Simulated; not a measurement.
**CuPd: energy and pressure over a range of volumes**

The task here is to estimate one member of a computed series from the others.

Computed with an electronic-structure code (DFT PBE, scalar-relativistic, unless a step's input says otherwise).

**The starting structure**

Symmetry: Pm-3m, No. 221, cubic system. Conventional cell: a = 2.988 Å, b = 2.988 Å, c = 2.988 Å, α = 90.00°, β = 90.00°, γ = 90.00°. Cu (site symmetry m-3m) is surrounded by 8 Pd at 2.59 Å. Around Pd (site symmetry m-3m) lie 8 Cu at 2.59 Å.

As a file:

```xyz
2
Lattice="2.9880 0.0000 0.0000 0.0000 2.9880 0.0000 0.0000 0.0000 2.9880" Properties=species:S:1:pos:R:3 pbc="T T T"
Cu    0.0000    0.0000    0.0000
Pd    1.4940    1.4940    1.4940
```

The structure is an experimental refinement, used without relaxation.

Atoms are numbered in the order of the input: Cu1, Pd2.

Set-up of the first run:

Input file input.yaml:

```yaml
crystal:
  lattice:
    - [2.9373461466, 0.0, 0.0]
    - [0.0, 2.9373461466, 0.0]
    - [0.0, 0.0, 2.9373461466]
  atoms:
    - { symbol: Cu, position: [0.0, 0.0, 0.0] }
    - { symbol: Pd, position: [0.5, 0.5, 0.5] }
kpoints:
  mp_grid: { grid: [14, 14, 14] }
scf:
  occupations: { method: fermi_dirac, width: 0.03 }
hamiltonian:
  xc: pbe
  pseudopotentials: { kind: all_electron, lapw: { basis_error: 0.001 } }
output:
  forces: true
  stress: true
  eigenvalues: true
```

Among the steps run: Volume × 0.95, LAPW; Volume × 0.95, PAW; Volume × 0.95, crystal datasets; Volume × 0.975, LAPW; Volume × 0.975, PAW; Volume × 1.025, LAPW; Volume × 1.025, PAW; Volume × 1.05, LAPW; Volume × 1.05, PAW; Volume × 1.05, crystal datasets.

One of the session's tables, all rows but one given; the rest of the session is left out.

It belongs to the step «The equation of state». 

```
          method  volume (Å³/atom)  pressure (GPa)
            LAPW            12.672           14.63
            LAPW            13.005            9.11
            LAPW            13.339            4.35
            LAPW            13.672            0.25
            LAPW            14.006           -3.27
             PAW            12.672           14.68
             PAW            13.005            9.16
             PAW            13.339            4.41
             PAW            13.672            0.31
             PAW            14.006               ?
crystal datasets            12.672           14.63
crystal datasets            13.339            4.35
crystal datasets            14.006           -3.27
```

Estimate the missing values for PAW, 14.006.

**Answer.** pressure (GPa): -3.21. In the column «pressure (GPa)» it lies between crystal datasets, 14.006 (-3.27) and LAPW, 13.672 (0.25).

To keep in mind: Warnings in the runs' records: gradients without spin orbit, crystal datasets made.

Timing: 13 timed runs behind this (inputs of 2 atoms) took 2.7 to 25 s of wall time each (median 11 s), on one thread (processor not recorded). The program was a development build.
